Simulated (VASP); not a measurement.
# TiH2 (Fm-3m) in VASP: reference runs

Aim: a first look at TiH2 with PBE, on the cell as given and on a disturbed one.

Program: VASP 6.6.1. These are calculated values, not measurements. Logs are shortened: lines on timing, memory, paths and dates and some standing lists are left out, and cuts for length are marked.

**1. The structure**

It takes space group Fm-3m (No. 225, cubic). The conventional cell has a = 4.432 Å, b = 4.432 Å, c = 4.432 Å, α = 90.00°, β = 90.00°, γ = 90.00°. Ti (site symmetry m-3m) has 8 H at 1.92 Å as nearest neighbours. H (site symmetry -43m) is surrounded by 4 Ti at 1.92 Å.

**2. Single point, PBE**

Contents of INCAR:

```
PREC = Accurate ; ENCUT = 520
EDIFF = 1E-7 ; ISMEAR = -1
SIGMA = 0.05 ; LREAL = F
LASPH = T ; NELM = 60
ALGO = Normal ; ISIF = 2
LWAVE = F ; LCHARG = F
GGA = PE ; NBANDS = 14
```

Contents of KPOINTS:

```
Automatic mesh
0
Gamma
  10 10 10
```

Contents of POSCAR:

```
TiH2
1.0
    0.0000000000      2.2158000000      2.2158000000
    2.2158000000      0.0000000000      2.2158000000
    2.2158000000      2.2158000000      0.0000000000
Ti H
1 2
Direct
    0.0000000000      0.0000000000      0.0000000000
    0.7500000000      0.7500000000      0.7500000000
    0.2500000000      0.2500000000      0.2500000000
```

Potentials or basis: VASP PAW PBE potentials, release 64 (Ti_sv, H).

Command:

```
$ cat potpaw_PBE.64/Ti_sv/POTCAR potpaw_PBE.64/H/POTCAR > POTCAR
$ mpirun -np 1 vasp_std > vasp.out
```

OUTCAR:

```text
PREC = Accurate
   ENCUT = 520
   EDIFF = 1E-7
   ISMEAR = -1
   LREAL = F
   LASPH = T
   NELM = 60
   ISIF = 2
   GGA = PE

 ion  position               nearest neighbor table
   1  0.000  0.000  0.000-
   2  0.750  0.750  0.750-
   3  0.250  0.250  0.250-

  LATTYP: Found a face centered cubic cell.
 ALAT       =     4.4316000000

  Lattice vectors:

 A1 = (   0.0000000000,   2.2158000000,   2.2158000000)
 A2 = (   2.2158000000,   0.0000000000,   2.2158000000)
 A3 = (   2.2158000000,   2.2158000000,   0.0000000000)

Analysis of symmetry for initial positions (statically):
=====================================================================
 Subroutine PRICEL returns:
 Original cell was already a primitive cell.

 Routine SETGRP: Setting up the symmetry group for a
 face centered cubic supercell.

 Subroutine GETGRP returns: Found 48 space group operations
 (whereof 48 operations were pure point group operations)
 out of a pool of 48 trial point group operations.

The static configuration has the point symmetry O_h .

Analysis of symmetry for dynamics (positions and initial velocities):
=====================================================================
 Subroutine PRICEL returns:
 Original cell was already a primitive cell.

 Routine SETGRP: Setting up the symmetry group for a
 face centered cubic supercell.

 Subroutine GETGRP returns: Found 48 space group operations
 (whereof 48 operations were pure point group operations)
 out of a pool of 48 trial point group operations.

The dynamic configuration has the point symmetry O_h .

 Subroutine INISYM returns: Found 48 space group operations
 (whereof 48 operations are pure point group operations),
 and found     1 'primitive' translations

----------------------------------------------------------------------------------------

                                     Primitive cell

  volume of cell :      21.7581

  direct lattice vectors                    reciprocal lattice vectors
     0.000000000  2.215800000  2.215800000    -0.225652135  0.225652135  0.225652135
     2.215800000  0.000000000  2.215800000     0.225652135 -0.225652135  0.225652135
     2.215800000  2.215800000  0.000000000     0.225652135  0.225652135 -0.225652135

  length of vectors
     3.133614412  3.133614412  3.133614412     0.390840962  0.390840962  0.390840962

  position of ions in fractional coordinates (direct lattice)
     0.000000000  0.000000000  0.000000000
     0.750000000  0.750000000  0.750000000
     0.250000000  0.250000000  0.250000000

  ion indices of the primitive-cell ions
   primitive index   ion index
                 1           1
                 2           2
                 3           3

----------------------------------------------------------------------------------------

 KPOINTS: Automatic mesh

Automatic generation of k-mesh.
 Grid dimensions read from file:
 generate k-points for:   10   10   10

 Generating k-lattice:

  Cartesian coordinates                     Fractional coordinates (reciprocal lattice)
    -0.022565213  0.022565213  0.022565213     0.100000000  0.000000000  0.000000000
     0.022565213 -0.022565213  0.022565213     0.000000000  0.100000000  0.000000000
     0.022565213  0.022565213 -0.022565213     0.000000000  0.000000000  0.100000000

  Length of vectors
     0.039084096  0.039084096  0.039084096

  Shift w.r.t. Gamma in fractional coordinates (k-lattice)
     0.000000000  0.000000000  0.000000000

 Subroutine IBZKPT returns following result:
 ===========================================

 Found     47 irreducible k-points:

 Following reciprocal coordinates:
            Coordinates               Weight
  0.000000  0.000000  0.000000      1.000000
  0.100000  0.000000  0.000000      8.000000
  0.200000  0.000000  0.000000      8.000000
  0.300000  0.000000  0.000000      8.000000
  0.400000  0.000000  0.000000      8.000000
  0.500000  0.000000  0.000000      4.000000
[... 39 lines left out ...]
 -0.300000  0.400000  0.200000     24.000000
 -0.300000  0.500000  0.200000     12.000000
   k-points           NKPTS =     47   k-points in BZ     NKDIM =     47   number of bands    NBANDS=     14
   number of dos      NEDOS =    301   number of ions     NIONS =      3
   total plane-waves  NPLWV =  13824
   dimension x,y,z NGX =    24 NGY =   24 NGZ =   24
   dimension x,y,z NGXF=    48 NGYF=   48 NGZF=   48
   ions per type =               1   2
   NGX,Y,Z   is equivalent  to a cutoff of  12.73, 12.73, 12.73 a.u.
   NGXF,Y,Z  is equivalent  to a cutoff of  25.47, 25.47, 25.47 a.u.
 SYSTEM =  unknown system
   PREC   = accura    normal or accurate (medium, high low for compatibility)
   ISTART =      0    job   : 0-new  1-cont  2-samecut
   ICHARG =      2    charge: 1-file 2-atom 10-const
   ISPIN  =      1    spin polarized calculation?
   LNONCOLLINEAR =      F non collinear calculations
   LSORBIT =      F    spin-orbit coupling
   LASPH  =      T    aspherical Exc in radial PAW
   ENCUT  =  520.0 eV  38.22 Ry    6.18 a.u.   5.83  5.83  5.83*2*pi/ulx,y,z
   NELM   =     60;   NELMIN=  2; NELMDL= -5     # of ELM steps
   EDIFF  = 0.1E-06   stopping-criterion for ELM
   LREAL  =      F    real-space projection
   EDIFFG = 0.1E-05   stopping-criterion for IOM
   NSW    =      0    number of steps for IOM
   IBRION =     -1    ionic relax: 0-MD 1-quasi-New 2-CG
   NFREE  =      0    steps in history (QN), initial steepest desc. (CG)
   ISIF   =      2    stress and relaxation
   ISYM   =      2    0-nonsym 1-usesym 2-fastsym
   POTIM  = 0.5000    time-step for ionic-motion
   TEBEG  =    0.0;   TEEND  =   0.0 temperature during run
   PSTRESS=    0.0 pullay stress
   NELECT =      14.0000    total number of electrons
   NUPDOWN=      -1.0000    fix difference up-down
   EMIN   =  10.00;   EMAX   =-10.00  energy-range for DOS
   EFERMI =   0.00;   METHOD = LEGACY
   ISMEAR =    -1;   SIGMA  =   0.05  broadening in eV -4-tet -1-fermi 0-gaus
   EFERMI_NEDOS =   21; number of points for ismear=-14 and -15
   IALGO  =     38    algorithm
   IMIX   =      4    mixing-type and parameters
     AMIX     =   0.40;   BMIX     =  1.00
     AMIX_MAG =   1.60;   BMIX_MAG =  1.00
  volume/ion in A,a.u.               =       7.25        48.94
  Fermi-wavevector in a.u.,A,eV,Ry     =   1.413330  2.670807 27.177666  1.997502
  Thomas-Fermi vector in A             =   2.534987
   LORBIT       =      0    0 simple, 1 ext, 2 COOP (PROOUT), +10 PAW based schemes
   GGA     = PE    functional components
   LHFCALC =     F    Hartree Fock is set to
   AEXX    =    0.0000 exact exchange contribution
   IVDW    =     0    specifies the selected vdW correction
   LEPSILON=     F    determine dielectric tensor
   LRPA    =     F    only Hartree local field effects (RPA)
 non-spin polarized calculation
  energy-cutoff  :      520.00
  volume of cell :       21.76
 maximum number of plane-waves:       600
   NGX = 11   NGY = 11   NGZ = 11

 number of electron      13.9999999 magnetization

 Free energy of the ion-electron system (eV)
  ---------------------------------------------------
  ext. energy  EPLUGINS =         0.00000000
  ---------------------------------------------------
  free energy    TOTEN  =       -16.08097069 eV

  energy without entropy =      -16.06393088  energy(sigma->0) =      -16.07245079

 E-fermi :   7.7176     XC(G=0): -11.5298

 val. band max:        7.7144622100   @ k =  -0.1000   0.1000   0.0000
 cond. band min:       7.7333995073   @ k =   0.2000   0.0000   0.0000
 fundamental gap:      0.0189372973
 Fermi energy:         7.7175600683

 k-point     1 :       0.0000    0.0000    0.0000
  band No.  band energies     occupation
      1     -49.5435      2.00000
      2     -25.6215      2.00000
      3     -25.6215      2.00000
      4     -25.6215      2.00000
      5      -2.7843      2.00000
      6       7.4566      1.98923
      7       7.4566      1.98923
      8       7.4566      1.98923
      9       8.1940      0.00015
     10       9.2026      0.00000
     11       9.2026      0.00000
     12      21.8889      0.00000
     13      23.6457      0.00000
     14      23.6457      0.00000

 k-point     2 :       0.1000    0.0000    0.0000
  band No.  band energies     occupation
      1     -49.5382      2.00000
      2     -25.6597      2.00000
      3     -25.6262      2.00000
      4     -25.6262      2.00000
      5      -2.5407      2.00000
      6       6.0172      2.00000
      7       7.5533      1.92779
      8       7.5533      1.92779
      9       9.1454      0.00000
     10       9.1454      0.00000
     11       9.7958      0.00000
     12      20.1731      0.00000
     13      23.4832      0.00000
     14      23.6432      0.00000

 k-point     3 :       0.2000    0.0000    0.0000
  band No.  band energies     occupation
      1     -49.5243      2.00000
      2     -25.7585      2.00000
      3     -25.6385      2.00000
      4     -25.6385      2.00000
      5      -1.8588      2.00000
      6       4.5643      2.00000
      7       7.7334      0.84292
      8       7.7334      0.84291
      9       9.1086      0.00000
     10       9.1086      0.00000
     11      11.5858      0.00000
     12      18.0070      0.00000
     13      21.6613      0.00000
     14      23.4627      0.00000
[... 596 lines left out ...]
 k-point    39 :      -0.3000    0.3000    0.1000
  band No.  band energies     occupation
      1     -49.4773      2.00000
      2     -25.9216      2.00000
      3     -25.8148      2.00000
      4     -25.7024      2.00000
      5       1.2650      2.00000
      6       2.3260      2.00000
      7       6.2886      2.00000
      8       8.5120      0.00000
      9       9.4863      0.00000
     10      10.8536      0.00000
     11      12.3681      0.00000
     12      15.1141      0.00000
     13      16.4260      0.00000
     14      20.5420      0.00000

 k-point    40 :      -0.2000    0.3000    0.1000
  band No.  band energies     occupation
      1     -49.4860      2.00000
      2     -25.9037      2.00000
      3     -25.7788      2.00000
      4     -25.6833      2.00000
      5       0.5379      2.00000
      6       2.5927      2.00000
      7       6.7066      2.00000
      8       8.5709      0.00000
      9       8.9361      0.00000
     10      10.4581      0.00000
     11      13.1529      0.00000
     12      15.6493      0.00000
     13      16.9273      0.00000
     14      20.6073      0.00000

 [... further k-points ...]

------------------------ aborting loop because EDIFF is reached ----------------------------------------

  FORCE on cell =-STRESS in cart. coord.  units (eV):
  Direction    XX          YY          ZZ          XY          YZ          ZX
  --------------------------------------------------------------------------------------
  -------------------------------------------------------------------------------------
  Total       -0.1095648     -0.1095648     -0.1095648     -0.0000000      0.0000000      0.0000000
  in kB       -8.0678933     -8.0678933     -8.0678933     -0.0000000      0.0000000      0.0000000
  external PRESSURE =      -8.0678933 kB  Pullay stress =       0.0000000 kB

 VOLUME and BASIS-vectors are now :
 -----------------------------------------------------------------------------
  energy-cutoff  :      520.00
  volume of cell :       21.76
      direct lattice vectors                 reciprocal lattice vectors
     0.000000000  2.215800000  2.215800000    -0.225652135  0.225652135  0.225652135
     2.215800000  0.000000000  2.215800000     0.225652135 -0.225652135  0.225652135
     2.215800000  2.215800000  0.000000000     0.225652135  0.225652135 -0.225652135

 POSITION                                       TOTAL-FORCE (eV/Angst)
 -----------------------------------------------------------------------------------
      0.00000      0.00000      0.00000         0.000000      0.000000     -0.000000
      3.32370      3.32370      3.32370         0.000000      0.000000      0.000000
      1.10790      1.10790      1.10790        -0.000000     -0.000000     -0.000000
 -----------------------------------------------------------------------------------
    total drift:                               -0.000000      0.000000      0.000000

  FREE ENERGIE OF THE ION-ELECTRON SYSTEM (eV)
  ---------------------------------------------------
  free  energy   TOTEN  =       -16.0809706914 eV

  energy  without entropy=      -16.0639308833  energy(sigma->0) =      -16.07245079
```

Wall time 28 s (1 thread of AMD EPYC 7R13 (Zen 3), shared host); peak memory 0.11 GiB.

Results:

* Free energy: -16.0810 eV
* Pressure: -0.8 GPa
* Band gap on the k mesh: none (metal or under the smearing width)

**3. Single point, PBE (atoms moved at random, drawn with an rms of 0.05 Å)**

Contents of INCAR:

```
SYSTEM = TiH2
PREC = Accurate
ENCUT = 520
EDIFF = 1E-7
ISMEAR = -1
SIGMA = 0.05
LREAL = .False.
LASPH = .True.
NELM = 60
ALGO = Normal
ISIF = 2
LWAVE = .False.
LCHARG = .True.
GGA = PE
LELF = .True.
LVHAR = .True.
NBANDS = 14
```

Contents of KPOINTS:

```
Automatic mesh
0
Gamma
  10 10 10
  0 0 0
```

Contents of POSCAR:

```
TiH2
1.0
    0.0000000000      2.2158000000      2.2158000000
    2.2158000000      0.0000000000      2.2158000000
    2.2158000000      2.2158000000      0.0000000000
Ti H
1 2
Direct
    0.0052820000     -0.0051800000      0.0072470000
    0.7444340000      0.7479230000      0.7672280000
    0.2483380000      0.2441800000      0.2537270000
```

Potentials or basis: VASP PAW PBE potentials, release 64 (Ti_sv, H).

Command:

```
$ cat potpaw_PBE.64/Ti_sv/POTCAR potpaw_PBE.64/H/POTCAR > POTCAR
$ mpirun -np 1 vasp_std > vasp.out
```

Run time: 2.9 min. Hardware: 1 thread of AMD EPYC 7R13 (Zen 3), shared host; peak memory 0.23 GiB.

Results (log left out):

```yaml
Free_energy: -16.0757 eV
Pressure: -0.8 GPa
Largest_force: 0.205 eV/Å
Band_gap_on_the_k_mesh: none (metal or under the smearing width)
```

Forces in eV/Å, atoms in the order of the input:
```
Ti   0.078 -0.117 -0.149
H   -0.157 -0.003  0.073
H    0.079  0.120  0.075
```

Stress tensor (GPa, compression positive):
```
-0.76  0.01  0.52
 0.01 -0.76  1.07
 0.52  1.07 -0.76
```

Levels at points of the mesh, in eV from the Fermi level:
```tsv
k point	band 5	band 6	band 7	band 8	band 9	band 10
(0.00, 0.00, 0.00)	-10.50	-0.31	-0.27	-0.25	0.53	1.49
(0.50, 0.00, 0.00)	-7.26	-5.20	-0.16	-0.14	2.27	2.28
(0.00, 0.50, 0.00)	-7.30	-5.15	-0.16	-0.15	2.26	2.27
(0.00, 0.00, 0.50)	-7.35	-5.08	-0.17	-0.16	2.27	2.27
(0.50, 0.50, 0.50)	-7.21	-5.26	-0.15	-0.14	2.27	2.27
(0.50, 0.50, 0.00)	-5.93	-5.23	-2.97	2.36	2.39	2.39
(0.00, 0.50, 0.50)	-5.93	-5.23	-2.97	2.36	2.38	2.40
(0.50, 0.00, 0.50)	-5.93	-5.23	-2.97	2.36	2.39	2.40
```
